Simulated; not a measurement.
The cell is a 28-atom cell of Si3N4 (P31c) from a materials database; cell and atoms were relaxed with r2SCAN. Space group P31c (No. 159), trigonal; a = 7.752 Å, c = 5.619 Å in the conventional setting, 10.45 Å³ an atom. Around Si lie 4 N at 1.73–1.75 Å; around Si lie 4 N at 1.72–1.74 Å; around N lie 3 Si at 1.74–1.75 Å; around N lie 3 Si at 1.73 Å; around N lie 3 Si at 1.72–1.74 Å.

4 runs of a PAW code on this cell differ in the functional (and in the settings that go with it). Levels are in eV from each run's valence top; v1 is the last filled band, c1 the first empty one.

Run A, mean stress +5.6 GPa (compression positive):

| point | v2 | v1 | c1 | c2 |
| --- | --- | --- | --- | --- |
| Γ | -0.37 | -0.06 | 4.73 | 4.73 |
| M | -0.56 | 0.00 | 5.04 | 5.26 |
| K | -0.67 | 0.00 | 5.45 | 5.45 |
| A | -0.50 | -0.50 | 6.04 | 6.04 |

Run B, mean stress 0.0 GPa (compression positive):

| point | v2 | v1 | c1 | c2 |
| --- | --- | --- | --- | --- |
| Γ | -0.38 | -0.06 | 5.34 | 5.34 |
| M | -0.57 | 0.00 | 5.65 | 5.92 |
| K | -0.68 | 0.00 | 6.08 | 6.08 |
| A | -0.51 | -0.51 | 6.71 | 6.71 |

Run C, mean stress -0.8 GPa (compression positive):

| point | v2 | v1 | c1 | c2 |
| --- | --- | --- | --- | --- |
| Γ | -0.37 | -0.07 | 6.90 | 6.90 |
| M | -0.57 | 0.00 | 7.22 | 7.51 |
| K | -0.69 | 0.00 | 7.67 | 7.67 |
| A | -0.51 | -0.51 | 8.31 | 8.31 |

Run D, mean stress -0.7 GPa (compression positive):

| point | v2 | v1 | c1 | c2 |
| --- | --- | --- | --- | --- |
| Γ | -0.37 | -0.06 | 6.14 | 6.14 |
| M | -0.57 | 0.00 | 6.46 | 6.75 |
| K | -0.69 | 0.00 | 6.91 | 6.91 |
| A | -0.51 | -0.51 | 7.54 | 7.54 |

Q: Match the runs to PBE, r2SCAN, HSE06, PBE0.

A: A is PBE, B is r2SCAN, C is PBE0, D is HSE06. In order of the gap: PBE 4.73, r2SCAN 5.34, HSE06 6.14, PBE0 6.90 eV. The stress vanishes for r2SCAN, which relaxed the cell.

Calculated for a static, non-magnetic cell.

The program warns that its thresholds are loose for a hybrid's stress.

The meshes of the hybrids are coarse, so their gaps aren't converged to the digits shown.

Wall times with 28 atoms in the input: PBE band structure, 6.2 s; r2SCAN single point, 8.1 s; PBE relaxation, 8.3 s; r2SCAN relaxation, 11 s; HSE06 single point, 81 s; PBE0 single point, 95 s. They ran on one NVIDIA H100 GPU, with 4 threads of AMD EPYC 7R13 (Zen 3). The times give a sense of scale, and aren't a controlled comparison. The hosts were shared, so the times are rough. The program was a development build.
